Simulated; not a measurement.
**TaCuN2: the effect of functional**

The system is TaCuN2.

```
CELL_PARAMETERS angstrom
1.58863 0.91720 5.88916
-1.58863 0.91720 5.88916
0.00000 -1.83440 5.88916
ATOMIC_POSITIONS crystal
Ta 0.50000 0.50000 0.50000
Cu 0.00000 0.00000 0.00000
N 0.88100 0.88100 0.88100
N 0.11900 0.11900 0.11900
```

The cell isn't the ideal one: volume scaled by 1.04.

Alike in all runs:

* Program: an electronic-structure code
* Task: single point
* Potentials or basis: built-in PAW
* k mesh: 10 × 10 × 10
* Occupations: fermi-dirac, width 0.05 eV
* Spin: no spin polarisation

```csv
functional,cutoff,gap on the mesh (eV),pressure (GPa),largest force (eV/Å)
LDA,420 eV (not typed: the program's choice for these potentials),0.93,2.9,5.49
PBEsol,420 eV (not typed: the program's choice for these potentials),?,?,?
r2SCAN,500 eV (not typed: the program's choice for these potentials),1.33,10.5,5.86
```

**Question.** What does the run with functional PBEsol give?

**Answer.** gap on the mesh 0.95 eV; pressure 7.6 GPa; largest force 5.59 eV/Å.

Caveats: spin-orbit coupling is left out, which moves the levels of the heavy elements; the PAW data sets come from PBE, with cores solved anew for the run's functional, which leaves a small shift of forces and pressure; forces of over 1 eV/Å show positions far from the minimum, so gaps and moduli don't describe the material at rest.

A k mesh can miss the band edges.

Wall times with 4 atoms in the input: PBEsol single point, 5.8 s on 2 threads of Arm Neoverse N1; LDA single point, 10 s on 2 threads of Arm Neoverse N1; r2SCAN single point, 12 s on 2 threads of Intel Xeon at 2.7 GHz. This isn't a like-for-like benchmark. The hosts were shared, so the times are rough. The program was a development build.
